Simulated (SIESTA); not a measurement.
The system is Ni3Ge.

```xyz
4
Lattice="3.5303 0.0000 0.0000 0.0000 3.5303 0.0000 0.0000 0.0000 3.5303" Properties=species:S:1:pos:R:3 pbc="T T T"
Ge    0.0000    0.0000    0.0000
Ni    1.7652    1.7652    0.0000
Ni    0.0000    1.7652    1.7652
Ni    1.7652    0.0000    1.7652
```

The cell comes from a database or a generator and needn't be the stable form of this composition.

| Quantity | Value |
| --- | --- |
| Program | SIESTA 5.4.2 |
| Task | single point |
| Functional | PBE |
| Potentials or basis | PseudoDojo 0.4 standard (PBE files) |
| Basis | DZP (energy shift 0.003 Ry; two zetas on semicore shells) |
| Grid cutoff | 800 Ry |
| Energy shift | 0.003 Ry |
| k mesh | 8 × 8 × 8 |
| Occupations | fermi-dirac, width 0.05 eV |
| Spin | collinear spin, ferromagnetic start |
| Starting moments | [0.0, 1.0, 1.0, 1.0] μB |

On this cell: pressure 9.9 GPa; largest force zero by symmetry; net moment 0.00 μB per cell; band gap on the k mesh none (metal or under the smearing width).

The same run follows on a disturbed copy (atoms moved at random, drawn with an rms of 0.05 Å):

```
Ge Ni
1.0
     3.53033    0.00000    0.00000
     0.00000    3.53033    0.00000
     0.00000    0.00000    3.53033
Ge Ni
1 3
Cartesian
  0.0523 0.0217 -0.0148
  1.7322 1.7644 0.0125
  -0.0162 1.7548 1.7698
  1.7207 0.0088 1.7539
```

**Question.** What does the disturbed cell give?

**Answer.** The energy (extrapolated to zero smearing) moves by +12.2 meV/atom; pressure 11.2 GPa; largest force 0.854 eV/Å; net moment 0.00 μB per cell; band gap on the k mesh none (metal or under the smearing width).

Forces in eV/Å, atoms in the order of the input:
```
Ge  -0.815 -0.244  0.084
Ni   0.537  0.176 -0.162
Ni  -0.378  0.278 -0.041
Ni   0.652 -0.208  0.120
```

Stress tensor (GPa, compression positive):
```
11.03 -0.22 -0.13
-0.22 11.38 -0.36
-0.13 -0.36 11.14
```

Caveats: short orbitals over semicore shells can move pressures by several GPa; the basis of atomic orbitals isn't converged, which shifts pressures, moduli and gaps.

Of two timed runs behind this (PBE single point; inputs of 4 atoms), the shorter needed 6.3 min of wall time and the longer 6.9 min, on one thread of Arm Neoverse V1. Launch command of the longer: `siesta Ni3Ge.fdf > Ni3Ge.out 2>&1`. The hosts were shared with other jobs, which can slow a run.
